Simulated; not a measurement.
**Magnetic orders of SrCo2As2**

Computed with DFT PBE, scalar-relativistic, plane waves, PAW.

```cif
data_structure
_symmetry_space_group_name_H-M 'P 1'
_symmetry_Int_Tables_number 1
_cell_length_a 6.3792
_cell_length_b 6.3792
_cell_length_c 6.3792
_cell_angle_alpha 143.632
_cell_angle_beta 143.632
_cell_angle_gamma 52.378
_cell_volume 90.75
loop_
_atom_site_label
_atom_site_type_symbol
_atom_site_fract_x
_atom_site_fract_y
_atom_site_fract_z
_atom_site_occupancy
Sr1 Sr 0.00000 0.00000 0.00000 1
Co1 Co 0.75000 0.25000 0.50000 1
Co2 Co 0.25000 0.75000 0.50000 1
As1 As 0.35135 0.35135 0.00000 1
As2 As 0.64865 0.64865 0.00000 1
```

* plane-wave cutoff: 420 eV
* Γ-centred k-mesh: 12×12×12
* occupation rule: Gaussian smearing, 0.1 eV
* list of starting moments (μB, in atom order): 0 3 3 0 0
* check for lower electronic states after the SCF: off

All runs keep this geometry, which isn't relaxed for the lowest state (largest force there 0.550 eV/Å, pressure 2.1 GPa) and needn't be a stable compound; relaxing each order can shift differences of a few meV. Signs run over the atoms with starting moments. The large starts are 0 4.5 4.5 0 0 μB. The small starts are 0 0.5 0.5 0 0 μB. Site moments are spin moments in atom-centred spheres that scale with the neighbour distance. The states are those that the runs reached from these starts; a lower one can exist.

| start | ends | energy above lowest (meV/atom) | site moments (μB) | gap on mesh (eV) | P (GPa) |
| --- | --- | --- | --- | --- | --- |
| no spin | non-magnetic | 17.6 | none over 0.05 | metal | 1.8 |
| ferromagnetic | ferromagnetic | 0.00 | Co +0.55 (×2) | metal | 2.1 |
| large parallel starting moments | ferromagnetic | 0.00 | Co +0.55 (×2) | metal | 2.1 |
| antiferromagnetic in the cell, signs +- | non-magnetic | 17.6 | none over 0.05 | metal | 1.8 |
| small parallel starting moments | ferromagnetic | 0.00 | Co +0.55 (×2) | metal | 2.1 |

Time and hardware: 5 timed runs behind this (PBE single point; inputs of 5 atoms) took 63 s to 7.9 min of wall time each (median 2.9 min), on one thread of Arm Neoverse V1. Launch command: `dft run input.yaml --threads 1 --pin off --max-ram 2560MiB --backend cpu --events-out ev --progress --plain --runs-dir out`. The hosts were shared, and the program was a development build.
